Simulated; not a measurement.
Geometry optimisation: input, command and trajectory.

```yaml
crystal:
  lattice:
    - [0.0, 5.2345, 5.2345]
    - [5.2345, 0.0, 5.2345]
    - [5.2345, 5.2345, 0.0]
  atoms:
    - { symbol: Cs, position: [0.25, 0.25, 0.25] }
    - { symbol: Cs, position: [0.75, 0.75, 0.75] }
    - { symbol: In, position: [0.0, 0.0, 0.0] }
    - { symbol: Ag, position: [0.5, 0.5, 0.5] }
    - { symbol: Cl, position: [0.76021, 0.23979, 0.23979] }
    - { symbol: Cl, position: [0.23979, 0.76021, 0.23979] }
    - { symbol: Cl, position: [0.23979, 0.76021, 0.76021] }
    - { symbol: Cl, position: [0.76021, 0.23979, 0.76021] }
    - { symbol: Cl, position: [0.23979, 0.23979, 0.76021] }
    - { symbol: Cl, position: [0.76021, 0.76021, 0.23979] }
basis:
  ecutwfc: 420
kpoints:
  mp_grid: { grid: [6, 6, 6] }
hamiltonian:
  xc: pbe
scf:
  occupations: { method: gaussian, width: 0.02 }
output:
  forces: true
  stress: true
  eigenvalues: true
  write_density: true
  write_potential: true
  elf: true
  volumetric_format: npy
relax:
  adjacent_minimum: "off"
  f_tol: 0.005
  max_steps: 80
  cell: { stress_tol: 0.05 }
```

```bash
dft run input.yaml --threads 2 --pin off --max-ram 5120MiB --backend cpu --events-out ev --progress --plain --runs-dir out
```

Level of theory: DFT PBE, scalar-relativistic, plane waves, PAW.

Of 5 frames 5 are shown, positions in Å and forces in eV/Å; the SCF threshold varies from step to step. Steps run on the plane waves of an earlier cell, with a Pulay correction in the pressure. The basis is chosen afresh for the last frame, the zero of the energies, and at times for earlier ones too; energy and pressure step there, also at an unchanged geometry.

```xyz
10
Lattice="0.0000 5.2345 5.2345 5.2345 0.0000 5.2345 5.2345 5.2345 0.0000" Properties=species:S:1:pos:R:3:forces:R:3 pbc="T T T" step=1 free_energy_over_end_meV_per_atom=11.12 pressure_GPa=2.05
Cs    2.6172    2.6172    2.6172    0.0000    0.0000    0.0000
Cs    7.8518    7.8518    7.8518    0.0000    0.0000    0.0000
In    0.0000    0.0000    0.0000    0.0000    0.0000    0.0000
Ag    5.2345    5.2345    5.2345    0.0000    0.0000    0.0000
Cl    2.5104    5.2345    5.2345    0.3528    0.0000    0.0000
Cl    5.2345    2.5104    5.2345    0.0000    0.3528    0.0000
Cl    7.9586    5.2345    5.2345   -0.3528    0.0000    0.0000
Cl    5.2345    7.9586    5.2345    0.0000   -0.3528    0.0000
Cl    5.2345    5.2345    2.5104    0.0000    0.0000    0.3528
Cl    5.2345    5.2345    7.9586    0.0000    0.0000   -0.3528
10
Lattice="0.0000 5.3114 5.3114 5.3114 0.0000 5.3114 5.3114 5.3114 0.0000" Properties=species:S:1:pos:R:3:forces:R:3 pbc="T T T" step=2 free_energy_over_end_meV_per_atom=0.76 pressure_GPa=0.17
Cs    2.6557    2.6557    2.6557    0.0000    0.0000    0.0000
Cs    7.9671    7.9671    7.9671    0.0000    0.0000    0.0000
In    0.0000    0.0000    0.0000    0.0000    0.0000    0.0000
Ag    5.3114    5.3114    5.3114    0.0000    0.0000    0.0000
Cl    2.5764    5.3114    5.3114   -0.0978    0.0000    0.0000
Cl    5.3114    2.5764    5.3114    0.0000   -0.0978    0.0000
Cl    8.0464    5.3114    5.3114    0.0978    0.0000    0.0000
Cl    5.3114    8.0464    5.3114    0.0000    0.0978    0.0000
Cl    5.3114    5.3114    2.5764    0.0000    0.0000   -0.0978
Cl    5.3114    5.3114    8.0464    0.0000    0.0000    0.0978
10
Lattice="0.0000 5.3295 5.3295 5.3295 0.0000 5.3295 5.3295 5.3295 0.0000" Properties=species:S:1:pos:R:3:forces:R:3 pbc="T T T" step=3 free_energy_over_end_meV_per_atom=0.15 pressure_GPa=0.02
Cs    2.6648    2.6648    2.6648    0.0000    0.0000    0.0000
Cs    7.9943    7.9943    7.9943    0.0000    0.0000    0.0000
In    0.0000    0.0000    0.0000    0.0000    0.0000    0.0000
Ag    5.3295    5.3295    5.3295    0.0000    0.0000    0.0000
Cl    2.5708    5.3295    5.3295   -0.0115    0.0000    0.0000
Cl    5.3295    2.5708    5.3295    0.0000   -0.0115    0.0000
Cl    8.0883    5.3295    5.3295    0.0115    0.0000    0.0000
Cl    5.3295    8.0883    5.3295    0.0000    0.0115    0.0000
Cl    5.3295    5.3295    2.5708    0.0000    0.0000   -0.0115
Cl    5.3295    5.3295    8.0883    0.0000    0.0000    0.0115
10
Lattice="0.0000 5.3318 5.3318 5.3318 0.0000 5.3318 5.3318 5.3318 0.0000" Properties=species:S:1:pos:R:3:forces:R:3 pbc="T T T" step=4 free_energy_over_end_meV_per_atom=0.14 pressure_GPa=0.00
Cs    2.6659    2.6659    2.6659    0.0000    0.0000    0.0000
Cs    7.9976    7.9976    7.9976    0.0000    0.0000    0.0000
In    0.0000    0.0000    0.0000    0.0000    0.0000    0.0000
Ag    5.3318    5.3318    5.3318    0.0000    0.0000    0.0000
Cl    2.5700    5.3318    5.3318   -0.0002    0.0000    0.0000
Cl    5.3318    2.5700    5.3318    0.0000   -0.0002    0.0000
Cl    8.0936    5.3318    5.3318    0.0002    0.0000    0.0000
Cl    5.3318    8.0936    5.3318    0.0000    0.0002    0.0000
Cl    5.3318    5.3318    2.5700    0.0000    0.0000   -0.0002
Cl    5.3318    5.3318    8.0936    0.0000    0.0000    0.0002
10
Lattice="0.0000 5.3318 5.3318 5.3318 0.0000 5.3318 5.3318 5.3318 0.0000" Properties=species:S:1:pos:R:3:forces:R:3 pbc="T T T" step=5 free_energy_over_end_meV_per_atom=0.00 pressure_GPa=0.00
Cs    2.6659    2.6659    2.6659    0.0000    0.0000    0.0000
Cs    7.9976    7.9976    7.9976    0.0000    0.0000    0.0000
In    0.0000    0.0000    0.0000    0.0000    0.0000    0.0000
Ag    5.3318    5.3318    5.3318    0.0000    0.0000    0.0000
Cl    2.5700    5.3318    5.3318   -0.0004    0.0000    0.0000
Cl    5.3318    2.5700    5.3318    0.0000   -0.0004    0.0000
Cl    8.0936    5.3318    5.3318    0.0004    0.0000    0.0000
Cl    5.3318    8.0936    5.3318    0.0000    0.0004    0.0000
Cl    5.3318    5.3318    2.5700    0.0000    0.0000   -0.0004
Cl    5.3318    5.3318    8.0936    0.0000    0.0000    0.0004
```

A run of the PBE cell relaxation behind this (10 atoms in its input) took 58 s of wall time on 2 threads of Arm Neoverse V1, with a peak memory of 0.75 GiB. The host was shared, and the program was a development build.
